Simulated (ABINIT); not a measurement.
# Sn (Fd-3m) in ABINIT: a series of runs

The runs below take Sn through equation of state, band structure, with revPBE, rSCAN, PBEsol, SCAN.

All numbers are computed with ABINIT 10.8.3 (patched build); they aren't measurements. Logs are shortened: lines on timing, memory, paths and dates and some standing lists are left out, and cuts for length are marked. The log counts tension as positive stress, the text compression.

**1. The crystal as given**

The structure is cubic, space group Fd-3m (No. 227). The conventional cell has a = 6.467 Å, b = 6.467 Å, c = 6.467 Å, α = 90.00°, β = 90.00°, γ = 90.00°. Sn (site symmetry -43m) has 4 Sn at 2.80 Å as nearest neighbours.

This isn't the form of Sn at room conditions, which is tetragonal (white tin).

**2. Equation of state, revPBE**

run.abi

```
ndtset 7
getwfk -1
scalecart1 3*0.9795861087
scalecart2 3*0.9864848297
scalecart3 3*0.9932883884
scalecart4 3*1.0000000000
scalecart5 3*1.0066227096
scalecart6 3*1.0131594038
scalecart7 3*1.0196128224

pp_dirpath "./"
pseudos "Sn.GGA_PBE-JTH.xml"

acell 8.64103205 8.64103205 8.64103205
rprim
     0.0000000000     0.7071067812     0.7071067812
     0.7071067812     0.0000000000     0.7071067812
     0.7071067812     0.7071067812     0.0000000000
ntypat 1
znucl 50
natom 2
typat 1 1
xred
     0.7500000000     0.7500000000     0.7500000000
     0.5000000000     0.5000000000     0.5000000000

ecut 15.0
pawecutdg 30.0

kptopt 1
ngkpt 7 7 7
nshiftk 1
shiftk 0.0 0.0 0.0

ixc 14

nband 18
occopt 3
tsmear 0.00183747

nstep 100
tolvrs 1.0e-9

iomode 3
prtwf 1
prtden 0
prteig 0
prtebands 0
enunit 1
```

Potentials or basis: JTH PAW PBE v2.0.

Run with:

```
abinit run.abi > log 2>&1
```

run.abo:

```text
.Version 10.8.3 of ABINIT
 DATASET    1 : space group Fd -3 m (#227); Bravais cF (face-center cubic)
================================================================================
 Values of the parameters that define the memory need for DATASET  1.
     intxc =       0    ionmov =       0      iscf =      17    lmnmax =      18
     lnmax =       6     mgfft =      30  mpssoang =       3    mqgrid =    3001
     natom =       2  nloc_mem =       2    nspden =       1   nspinor =       1
    nsppol =       1      nsym =      48    n1xccc =       1    ntypat =       1
    occopt =       3   xclevel =       2
       mpw =        1209          nfft =       27000          nkpt =          20
 PAW method is used; the additional fine FFT grid is defined by:
   mgfftf=        45    nfftf =     91125
================================================================================
================================================================================
[... 71 lines left out ...]
 DATASET    7 : space group Fd -3 m (#227); Bravais cF (face-center cubic)
================================================================================
 Values of the parameters that define the memory need for DATASET  7.
     intxc =       0    ionmov =       0      iscf =      17    lmnmax =      18
     lnmax =       6     mgfft =      32  mpssoang =       3    mqgrid =    3001
     natom =       2  nloc_mem =       2    nspden =       1   nspinor =       1
    nsppol =       1      nsym =      48    n1xccc =       1    ntypat =       1
    occopt =       3   xclevel =       2
       mpw =        1356          nfft =       32768          nkpt =          20
 PAW method is used; the additional fine FFT grid is defined by:
   mgfftf=        45    nfftf =     91125
================================================================================
================================================================================

--------------------------------------------------------------------------------
------------- Echo of variables that govern the present computation ------------
--------------------------------------------------------------------------------
 -outvars: echo values of preprocessed input variables --------
            acell      8.6410320500E+00  8.6410320500E+00  8.6410320500E+00 Bohr
              amu      1.18710000E+02
             ecut      1.50000000E+01 Hartree
           enunit           1
           getwfk          -1
              ixc          14
           jdtset        1    2    3    4    5    6    7
         kptrlatt        7    0    0      0    7    0      0    0    7
          kptrlen1     5.92524447E+01
          kptrlen2     5.96697292E+01
          kptrlen3     6.00812576E+01
          kptrlen4     6.04872244E+01
          kptrlen5     6.08878137E+01
          kptrlen6     6.12832002E+01
          kptrlen7     6.16735495E+01
[... 72 lines left out ...]
                       6.1905380581E+00  6.1905380581E+00  6.1905380581E+00
            xcart7     9.3449539499E+00  9.3449539499E+00  9.3449539499E+00
                       6.2299692999E+00  6.2299692999E+00  6.2299692999E+00
             xred      7.5000000000E-01  7.5000000000E-01  7.5000000000E-01
                       5.0000000000E-01  5.0000000000E-01  5.0000000000E-01
            znucl       50.00000

================================================================================

 chkinp: Checking input parameters for consistency, jdtset=   1.

 chkinp: Checking input parameters for consistency, jdtset=   2.
[... 40 lines left out ...]
 getcut: wavevector=  0.0000  0.0000  0.0000  ngfft=  45  45  45
         ecut(hartree)=     30.000   => boxcut(ratio)=   2.10823

--- Pseudopotential description ------------------------------------------------
- pspini: atom type   1  psp file is ./Sn.GGA_PBE-JTH.xml
 Pseudopotential format is: paw10
 basis_size (lnmax)=  6 (lmn_size= 18), orbitals=   0   0   1   1   2   2
 Spheres core radius: rc_sph= 2.51086398
 Shapefunction is BESSEL type: shapef(r,l)=aa(1,l)*jl(q(1,l)*r)+aa(2,l)*jl(q(2,l)*r)
 Radius for shape functions =  1.40702157
 Compensation charge density is not taken into account in XC energy/potential

   1.44039359E+03                                ecore*ucvol(ha*bohr**3)
--------------------------------------------------------------------------------

[... 1226 lines left out ...]
-Cartesian components of stress tensor (GPa)         [Pressure=  1.8854E+00 GPa]
- sigma(1 1)= -1.88541663E+00  sigma(3 2)=  0.00000000E+00
- sigma(2 2)= -1.88541663E+00  sigma(3 1)=  0.00000000E+00
- sigma(3 3)= -1.88541663E+00  sigma(2 1)=  0.00000000E+00

== END DATASET(S) ==============================================================
================================================================================

 -outvars: echo values of variables after computation  --------
            acell      8.6410320500E+00  8.6410320500E+00  8.6410320500E+00 Bohr
           etotal1    -1.3933250999E+02
           etotal2    -1.3933499840E+02
           etotal3    -1.3933707283E+02
           etotal4    -1.3933877064E+02
           etotal5    -1.3934013203E+02
           etotal6    -1.3934118077E+02
           etotal7    -1.3934194869E+02
            fcart1     1.7994753044E-28 -1.2577513830E-45 -1.7994753044E-28
                      -1.7994753044E-28  1.2577513830E-45  1.7994753044E-28
            fcart2     0.0000000000E+00  0.0000000000E+00  0.0000000000E+00
                       0.0000000000E+00  0.0000000000E+00  0.0000000000E+00
            fcart3    -1.6637360481E-29 -2.7728934134E-29  7.2095228749E-29
                       1.6637360481E-29  2.7728934134E-29 -7.2095228749E-29
            fcart4     1.1017131319E-28 -4.4068525277E-29 -8.8137050555E-29
                      -1.1017131319E-28  4.4068525277E-29  8.8137050555E-29
            fcart5     5.1987078443E-29 -1.9153134163E-29 -2.4625458210E-29
                      -5.1987078443E-29  1.9153134163E-29  2.4625458210E-29
[... 38 lines left out ...]
                       0.0000000000E+00  0.0000000000E+00  0.0000000000E+00
           xangst1     4.7510065342E+00  4.7510065342E+00  4.7510065342E+00
                       3.1673376894E+00  3.1673376894E+00  3.1673376894E+00
           xangst2     4.7844654290E+00  4.7844654290E+00  4.7844654290E+00
                       3.1896436193E+00  3.1896436193E+00  3.1896436193E+00
           xangst3     4.8174627852E+00  4.8174627852E+00  4.8174627852E+00
                       3.2116418568E+00  3.2116418568E+00  3.2116418568E+00
           xangst4     4.8500141968E+00  4.8500141968E+00  4.8500141968E+00
                       3.2333427979E+00  3.2333427979E+00  3.2333427979E+00
           xangst5     4.8821344324E+00  4.8821344324E+00  4.8821344324E+00
                       3.2547562882E+00  3.2547562882E+00  3.2547562882E+00
           xangst6     4.9138374920E+00  4.9138374920E+00  4.9138374920E+00
                       3.2758916614E+00  3.2758916614E+00  3.2758916614E+00
           xangst7     4.9451366639E+00  4.9451366639E+00  4.9451366639E+00
                       3.2967577759E+00  3.2967577759E+00  3.2967577759E+00
             xred      7.5000000000E-01  7.5000000000E-01  7.5000000000E-01
                       5.0000000000E-01  5.0000000000E-01  5.0000000000E-01
 Calculation completed.
```

Wall time 1.7 min (1 thread of Arm Neoverse V1, shared host); peak memory 0.14 GiB.

What came out:

```yaml
Equilibrium_volume: "37.74 Å³/atom (rough: see the caveat)"
Bulk_modulus: 35 GPa (rough)
```

Energy against volume, from the lowest point:
```csv
volume (Å³/atom),energy (meV/atom)
31.775,128.42
32.451,94.56
33.127,66.34
33.803,43.24
34.479,24.72
35.155,10.45
35.831,0.00
```

Caveat: the cutoff is too short for stress, so the log's stress isn't used; pressures at fixed basis lie under the slope of the energies; the minimum lies near or beyond the end of the volumes run; the PAW data sets were made with another functional, which shifts forces and pressure a little.

**3. Band structure, rSCAN**

run.abi

```
# Datasets: ground state, then fixed potential
ndtset 2

# Pseudopotentials
pp_dirpath "./"
pseudos "Sn.GGA_PBE-JTH_sp.xml"

# Structure
acell 3*1.0 Angstrom
rprim
     0.0000000000     3.2333428000     3.2333428000
     3.2333428000     0.0000000000     3.2333428000
     3.2333428000     3.2333428000     0.0000000000
ntypat 1
znucl 50
natom 2
typat 1 1
xred
     0.7500000000     0.7500000000     0.7500000000
     0.5000000000     0.5000000000     0.5000000000

# Plane-wave basis
ecut 18.0
pawecutdg 36.0

# Exchange and correlation
ixc -493494
usekden 1
pawxcdev 0

# Bands and occupations
occopt 3
tsmear 0.00183747

# SCF cycle
nstep 100

# Output
iomode 3
prtwf 0
prteig 0
prtebands 0
enunit 1
prtden1 1
prtkden1 1

# Dataset 1
kptopt1 1
ngkpt1 7 7 7
nshiftk1 1
shiftk1 0.0 0.0 0.0
nband1 8
tolvrs1 1.0e-7

# Dataset 2: bands along G-X-W-K-G-L-U-W-L-K
iscf2 -2
getden2 1
getkden2 1
nband2 12
nbdbuf2 2
tolwfr2 1.0e-12
kptopt2 -9
ndivsm2 5
prteig2 1
prtvol2 -3
kptbounds2
     0.0000000000     0.0000000000     0.0000000000
     0.5000000000     0.0000000000     0.5000000000
     0.5000000000     0.2500000000     0.7500000000
     0.3750000000     0.3750000000     0.7500000000
     0.0000000000     0.0000000000     0.0000000000
     0.5000000000     0.5000000000     0.5000000000
     0.6250000000     0.2500000000     0.6250000000
     0.5000000000     0.2500000000     0.7500000000
     0.5000000000     0.5000000000     0.5000000000
     0.3750000000     0.3750000000     0.7500000000
```

Potentials or basis: JTH PAW PBE v2.0 sp.

Run with:

```
abinit run.abi > log 2>&1
```

run.abo:

```text
.Version 10.8.3 of ABINIT
 DATASET    1 : space group Fd -3 m (#227); Bravais cF (face-center cubic)
================================================================================
 Values of the parameters that define the memory need for DATASET  1.
     intxc =       0    ionmov =       0      iscf =      17    lmnmax =      13
     lnmax =       5     mgfft =      36  mpssoang =       3    mqgrid =    3001
     natom =       2  nloc_mem =       2    nspden =       1   nspinor =       1
    nsppol =       1      nsym =      48    n1xccc =       1    ntypat =       1
    occopt =       3   xclevel =       2
       mpw =        1687          nfft =       46656          nkpt =          20
 PAW method is used; the additional fine FFT grid is defined by:
   mgfftf=        48    nfftf =    110592
================================================================================
================================================================================

 DATASET    2 : space group Fd -3 m (#227); Bravais cF (face-center cubic)
================================================================================
 Values of the parameters that define the memory need for DATASET  2.
     intxc =       0    ionmov =       0      iscf =      -2    lmnmax =      13
     lnmax =       5     mgfft =      36  mpssoang =       3    mqgrid =    3001
     natom =       2  nloc_mem =       2    nspden =       1   nspinor =       1
[... 808 lines left out ...]
  -9.86281   -1.48363    0.13287    0.13287    2.68465    3.10913    4.59739    4.59739
   7.30102    7.81465    9.55089   10.59962
 kpt#   6, nband= 12, wtk=  1.00000, kpt=  0.1786  0.0000  0.1786 (reduced coord)
  -9.70686   -2.07622   -0.17666   -0.17666    2.46984    3.42806    5.10727    5.10727
[... 230 lines left out ...]
  -8.01849   -5.70082   -2.12099   -0.76229    2.56929    4.88000    5.74209    6.89068
   8.61614    9.59252   10.22246   12.62487
 kpt#  84, nband= 12, wtk=  1.00000, kpt=  0.4167  0.4167  0.6667 (reduced coord)
  -7.84536   -5.81262   -2.39780   -0.91458    2.51566    5.37719    6.20594    6.41666
   8.43294    9.44096   10.87113   12.92212
 kpt#  85, nband= 12, wtk=  1.00000, kpt=  0.4028  0.4028  0.6944 (reduced coord)
  -7.65012   -5.97511   -2.56880   -1.05377    2.42306    5.54328    6.33982    6.68066
   8.25917    9.35191   11.62852   13.10976
 kpt#  86, nband= 12, wtk=  1.00000, kpt=  0.3889  0.3889  0.7222 (reduced coord)
  -7.44831   -6.17122   -2.63341   -1.17320    2.33049    5.13950    6.84796    7.12232
   8.14794    9.36099   12.38864   13.17024
 kpt#  87, nband= 12, wtk=  1.00000, kpt=  0.3750  0.3750  0.7500 (reduced coord)
  -7.28818   -6.34004   -2.60391   -1.26811    2.25529    4.67106    7.27802    7.46739
   8.25458    9.52303   12.74395   13.33481

== END DATASET(S) ==============================================================
================================================================================

 -outvars: echo values of variables after computation  --------
            acell      1.8897261259E+00  1.8897261259E+00  1.8897261259E+00 Bohr
           etotal1     2.5603670196E+01
            fcart1    -1.9390151109E-27  8.8137050496E-28  5.2882230298E-28
                       1.9390151109E-27 -8.8137050496E-28 -5.2882230298E-28
            rprim      0.0000000000E+00  3.2333428000E+00  3.2333428000E+00
                       3.2333428000E+00  0.0000000000E+00  3.2333428000E+00
                       3.2333428000E+00  3.2333428000E+00  0.0000000000E+00
           strten1    -8.4262177574E-05 -8.4262177574E-05 -8.4262177574E-05
                       0.0000000000E+00  0.0000000000E+00  0.0000000000E+00
           xangst      4.8500142000E+00  4.8500142000E+00  4.8500142000E+00
                       3.2333428000E+00  3.2333428000E+00  3.2333428000E+00
             xred      7.5000000000E-01  7.5000000000E-01  7.5000000000E-01
                       5.0000000000E-01  5.0000000000E-01  5.0000000000E-01
 Calculation completed.
```

Wall time 2.2 min (1 thread of Arm Neoverse V1, shared host); peak memory 0.15 GiB.

What came out:

```
Free energy            : 696.7114 eV
Band gap on the k mesh : none (metal or under the smearing width)
```

Levels at the corners of the path, in eV from the Fermi level:
```csv
point,band 1,band 2,band 3,band 4,band 5,band 6,band 7,band 8
Γ,-11.22,-0.28,-0.02,-0.02,-0.02,2.22,2.22,2.22
X,-7.94,-7.94,-2.73,-2.73,0.86,0.86,8.28,8.28
W,-7.87,-7.87,-3.34,-3.34,3.71,3.71,4.22,4.22
K,-8.37,-7.42,-3.69,-2.35,1.17,3.59,6.20,6.39
Γ,-11.22,-0.28,-0.02,-0.02,-0.02,2.22,2.22,2.22
L,-9.51,-6.67,-1.30,-1.30,0.14,3.35,3.35,6.03
U,-8.37,-7.42,-3.69,-2.35,1.17,3.59,6.20,6.39
W,-7.87,-7.87,-3.34,-3.34,3.71,3.71,4.22,4.22
L,-9.51,-6.67,-1.30,-1.30,0.14,3.35,3.35,6.03
K,-8.37,-7.42,-3.69,-2.35,1.17,3.59,6.20,6.39
```

Caveat: the cutoff is too short for stress, so the log's stress isn't used; totals of a meta-GGA on PAW files have another zero than those of a GGA; the PAW data sets were made with another functional, which shifts forces and pressure a little; spin-orbit coupling is left out, which moves the levels of the heavy elements; this set keeps more shells in the core, which shifts pressures and gaps; the atomic spheres overlap.

(Part 1 of 2 ends here.)
